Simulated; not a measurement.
# SiTe2 under changes of volume

One of the cells (29.516 Å³/atom); the others are scaled copies at fixed shape and fractional positions:

```
Te Si
1.0
     3.80047    0.00000    0.00000
    -1.90024    3.29130    0.00000
     0.00000    0.00000    7.07909
Te Si
2 1
Direct
  0.66667 0.33333 0.22659
  0.33333 0.66667 0.77341
  0.00000 0.00000 0.00000
```

The cell comes from a database or a generator and needn't be the stable form of this composition.

* Program: an electronic-structure code
* Functional: r2SCAN
* Potentials or basis: all-electron LAPW, scalar-relativistic
* Cutoff: 183 eV (chosen from the basis error)
* Basis error allowed: 0.002 eV/atom
* k mesh: 8 × 8 × 4
* Occupations: fermi-dirac, width 0.05 eV
* Spin: no spin polarisation

```csv
volume (Å³/atom),energy over the lowest point (meV/atom),pressure (GPa),largest force (eV/Å)
27.745,20.65,4.0,0.611
28.336,?,?,?
28.926,2.08,1.2,0.229
29.516,0.00,0.0,0.060
30.107,2.02,-1.0,0.096
30.697,7.75,-2.0,0.240
31.287,16.77,-2.8,0.372
```

**Question.** What does the run at 28.336 Å³/atom give?

**Answer.** Energy over the lowest point 8.79 meV/atom; pressure 2.5 GPa; largest force 0.412 eV/Å.

Worked out: A Birch-Murnaghan fit of order 3 (a polynomial in V^(-2/3)) to the other rows has its minimum at 29.51 Å³/atom with B0 = V·E''(V) = 56 GPa and B' = 4.6 at fixed shape and positions, which overstates the stiffness. It gives 8.78 meV/atom at 28.336 Å³/atom, against the run's 8.79, and -dE/dV = 2.5 GPa, against 2.5.

Energies are extrapolated to zero smearing.

Cost: 7 timed runs behind this (r2SCAN single point; inputs of 3 atoms) took 6.5 to 7.6 s of wall time each (median 7 s), on 2 threads of AMD EPYC 7R43 (Zen 3). Launch command: `dft run input.yaml --threads 2 --pin off --max-ram 6144MiB --backend cpu --events-out ev --progress --plain --runs-dir out`. The hosts were shared, so the times are rough. The program was a development build.
